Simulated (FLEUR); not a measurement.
Crystal: CdCl2.

```xyz
3
Lattice="1.9250 1.1114 5.8200 -1.9250 1.1114 5.8200 0.0000 -2.2228 5.8200" Properties=species:S:1:pos:R:3 pbc="T T T"
Cd    0.0000    0.0000    0.0000
Cl    0.0000    0.0000   13.0950
Cl    0.0000    0.0000    4.3650
```

Base run:

| Quantity | Value |
| --- | --- |
| Program | FLEUR MaX-R8.1 (later development tree) |
| Functional | LDA |
| Potentials or basis | all-electron |
| Basis | FLAPW |
| Kmax | 4.92 1/bohr |
| k mesh | 8 × 8 × 8 |
| Occupations | fermi-dirac, width 0.05 eV |
| Spin | no spin polarisation |

Its results: band gap on the k mesh 3.08 eV, indirect (least direct gap 3.29 eV).

Problem. The run is repeated on the same cell with these changes: functional from LDA to PBEsol. What comes out?

Solution. Band gap on the k mesh 3.27 eV, indirect (least direct gap 3.48 eV).

Wall times with 3 atoms in the input: LDA band structure, 2.9 min; PBEsol band structure, 3.4 min. They ran on 4 MPI ranks of Arm Neoverse V1. This isn't a like-for-like benchmark. The hosts were shared, so the times are rough.
